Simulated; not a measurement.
Input and command of a plane-wave DFT calculation:

```yaml
crystal:
  lattice:
    - [3.11572678, -3.25370924, 0.0]
    - [3.11572678, 3.25370924, 0.0]
    - [0.0, 0.0, 3.10680929]
  atoms:
    - { symbol: Li, position: [0.0, 0.0, 0.0] }
    - { symbol: Mn, position: [0.5, 0.5, 0.5] }
    - { symbol: F, position: [0.69640434, 0.30359566, 0.0] }
    - { symbol: F, position: [0.30359566, 0.69640434, 0.0] }
    - { symbol: F, position: [0.20888689, 0.20888689, 0.5] }
    - { symbol: F, position: [0.79111311, 0.79111311, 0.5] }
basis:
  ecutwfc: 500
kpoints:
  mp_grid: { grid: [8, 8, 12] }
hamiltonian:
  xc: r2scan
scf:
  occupations: { method: gaussian, width: 0.01 }
  lower_state_search: "off"
output:
  forces: true
  stress: true
  eigenvalues: true
```

```bash
dft run input.yaml --threads 1 --pin off --max-ram 2560MiB --backend cpu --events-out ev --progress --plain --runs-dir out
```

Processor: AMD EPYC 7B13 (Zen 3), 1 thread, on a host shared with other jobs.

How long does it run, and how much memory does it take?

About 37 s on 1 thread of AMD EPYC 7B13 (Zen 3) (shared host), peak memory 0.71 GiB. It solves 29 bands at 147 k points (the mesh reduced by symmetry) with about 1587 plane waves, in 13 SCF iterations.
